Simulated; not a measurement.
## Structure relaxation of WO3

These are results of DFT PBE, scalar-relativistic, plane waves, PAW, not measurements.

The start is a database structure of WO3, space group P4/nmm (No. 129).

Input of the last, converged step (default PAW datasets):

```yaml
crystal:
  lattice:
    - [5.32499735, 0.0, 0.0]
    - [0.0, 5.32499735, 0.0]
    - [0.0, 0.0, 3.94449455]
  atoms:
    - { symbol: W, position: [0.5, 0.0, 0.93481815] }
    - { symbol: W, position: [0.0, 0.5, 0.06518185] }
    - { symbol: O, position: [0.5, 0.0, 0.48917671] }
    - { symbol: O, position: [0.0, 0.5, 0.51082329] }
    - { symbol: O, position: [0.25, 0.25, 0.0] }
    - { symbol: O, position: [0.25, 0.75, 0.0] }
    - { symbol: O, position: [0.75, 0.75, 0.0] }
    - { symbol: O, position: [0.75, 0.25, 0.0] }
basis:
  ecutwfc: 420
kpoints:
  mp_grid: { grid: [6, 6, 8] }
hamiltonian:
  xc: pbe
scf:
  occupations: { method: gaussian, width: 0.02 }
output:
  forces: true
  stress: true
  eigenvalues: true
relax:
  adjacent_minimum: "off"
  f_tol: 0.01
  max_steps: 80
  cell: { stress_tol: 0.05 }
```

Launched as:

```bash
dft run input.yaml --threads 1 --pin off --max-ram 2560MiB --backend cpu --events-out ev --progress --plain --runs-dir out
```

The run took 2.1 min on 1 thread of Arm Neoverse V1, with other jobs on the host, peak memory 0.46 GiB.

The program printed at the end:

```
SCF converged after 7 iterations
Free energy (F): -24176.779257 eV
Harris-Foulkes:  -24176.779257 eV  (|F-HF|=5.09e-11)
Internal energy: -24176.779257 eV  (E = F + TS)
E sigma→0 (E₀):  -24176.779257 eV
Fermi energy:    6.041293 eV
--- Per-component energies (eV) ---
  E_band       = -726.458923
  E_kinetic    = 1936.914043
  E_local      = -5532.812737  (includes V_loc(G=0)·N_el)
  E_nonlocal   = 283.231478
  E_hartree    = 2039.715541
  E_xc         = -969.443803
  E_vxc        = -1032.422192  (∫ρ·V_xc dr)
  E_paw        = -18071.021981  (= ΣΔE_a)
  E_vpaw       = -460.815245  (= ΣTr[D̂ρ^β])
  E_aug_tail   = 0.014638  (compensation charges beyond the density's cutoff)
  E_ewald      = -3863.376436
  E_smearing   =  0.000000  (= −TS)
  E_closure    =  0.000000  (closes the sum)
  Σ components = -24176.779257   (vs F -24176.779257, Δ=0.00e0)
--- Forces (eV/Å), atoms counted from 1 ---
  atom   1  W      0.00000000     0.00000000    -0.00576266
  atom   2  W      0.00000000     0.00000000     0.00576266
  atom   3  O      0.00000000     0.00000000    -0.00213921
  atom   4  O      0.00000000     0.00000000     0.00213921
  atom   5  O      0.00000000     0.00000000     0.00000000
  atom   6  O      0.00000000     0.00000000     0.00000000
  atom   7  O      0.00000000     0.00000000     0.00000000
  atom   8  O      0.00000000     0.00000000     0.00000000
  max |Σ_I F_I| component: 5.40e-29 eV/Å
--- Stress (GPa, compression-positive) ---
        0.016667       0.000000       0.000000
        0.000000       0.016667       0.000000
        0.000000       0.000000       0.021149
  P = ⅓ Tr σ = 0.0182 GPa (0.182 kbar)
--- Relaxed structure (6 steps of the walk, 6 accepted, 2 SCFs on fresh bases) ---
  F+E_penalty+E_count = -24176.77925736 eV   max|allowed force component| = 5.763e-3 eV/Å   (the final SCF, on the basis selected at the relaxed cell)
  cell:  # Å, volume = 114.5922 Å³
    - [5.343268, 0.000000, 0.0]
    - [0.000000, 5.343268, 0.0]
    - [0.0, 0.0, 4.013664]
  atoms:
    - { symbol: W, position: [0.5, 0.000000, 0.931576] }
    - { symbol: W, position: [0.000000, 0.5, 0.068424] }
    - { symbol: O, position: [0.5, 0.000000, 0.495102] }
    - { symbol: O, position: [0.000000, 0.5, 0.504898] }
    - { symbol: O, position: [0.25, 0.25, 0.0] }
    - { symbol: O, position: [0.25, 0.75, 0.0] }
    - { symbol: O, position: [0.75, 0.75, 0.0] }
    - { symbol: O, position: [0.75, 0.25, 0.0] }
```

Absolute energies hang on the potentials; compare differences alone.

The result has space group P4/nmm (No. 129). Around W lie 1 O at 1.75 Å, 4 O at 1.91 Å and 1 O at 2.26 Å; around O on Wyckoff site c (2 atoms of the primitive cell) lie 1 W at 1.75 Å; O on Wyckoff site d (4 atoms of the primitive cell) has 2 W at 1.91 Å.

Against the elements it lies at -2.165 eV/atom. Energies over the elements count from the elements' standard structures at the same level (O₂ as a molecule), with no empirical corrections.

Spin–orbit coupling is left out.

Symmetry constrained the relaxation, so the result can be a saddle point.